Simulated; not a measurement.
## Al$_{4}$C$_{3}$ (R-3m), ideal shear of a crystal plane

These are results of DFT PBE, scalar-relativistic, plane waves, PAW, not measurements. Settings: plane waves to 420 eV, k-mesh 9×9×2 (Γ-centred), Gaussian smearing 0.05 eV. No spin polarisation. Energies are free energies at this smearing, counted from the undisturbed cell; pressure is positive in compression.

The starting cell (relaxed at this level; it needn't be the usual structure):

```
CELL_PARAMETERS angstrom
-1.67736 -2.90527 0.00000
1.67736 -2.90527 0.00000
0.00000 1.93685 16.74865
ATOMIC_POSITIONS crystal
Al 0.35305 0.35305 0.94249
Al 0.85305 0.85305 0.44249
Al 0.06473 0.06473 0.07754
Al 0.56473 0.56473 0.57754
Al 0.14652 0.14652 0.32292
Al 0.64652 0.64652 0.82292
Al 0.43484 0.43484 0.18787
Al 0.93484 0.93484 0.68787
C 0.39141 0.39141 0.05757
C 0.89141 0.89141 0.55757
C 0.10816 0.10816 0.20784
C 0.60816 0.60816 0.70784
C 0.49979 0.49979 0.38271
C 0.99979 0.99979 0.88271
```

The cut lies on the cell's a–b face, a (0 0 1) plane (indices in the standard cell, whose axes needn't be the Cartesian ones shown) of area 9.75 Å², between layers 1.93 Å apart. Vector c is tilted by f times 1·a + 0·b (length 3.355 Å) with the atoms' Cartesian places fixed: one unrelaxed fault a cell. The traction is dγ/du, the slope of γ against the slip u in Å. Some rows repeat others by symmetry and weren't run.

```csv
f,γ (mJ/m²),traction (GPa)
0.0000,0,0.0
0.1000,182,10.8
0.2000,713,20.2
0.3000,1459,22.8
0.4000,2121,15.0
0.5000,2384,0.0
0.6000,2121,-15.0
0.7000,1459,-22.8
0.8000,713,-20.2
0.9000,182,-10.8
```

**Question.** Read off the first barrier and the stress needed to climb it, and compare with Frenkel's sinusoid.

**Answer.** The first sampled maximum lies at f = 0.500, a slip of 1.68 Å, with γ ≈ 2384 mJ/m², which stands in for the unstable fault energy γ_us, and the steepest sampled slope before it is 22.8 GPa. A sinusoid γ = γ_us sin²(πu/λ) with its maximum there has λ = 3.35 Å and a largest slope πγ_us/λ = 22.3 GPa (1 mJ/m² per Å = 0.01 GPa). The stand-in is too high: the stress and forces give a traction of 3.8 GPa across the line at this point, so it is no saddle, and slip that bends off the line crosses lower.

**Question.** Is there a metastable fault on this line?

**Answer.** Apart from points where γ returns to about zero, no local minimum shows among the samples, so at this sampling the line offers no fault for a dislocation to split on; a fault can still lie off the line.

The cut is rigid; relaxing the faces lowers these energies and usually the stresses.

Cost: 6 runs of about 1.7 core-minutes in all, on Intel Xeon Platinum 8581C (Emerald Rapids) (shared hosts).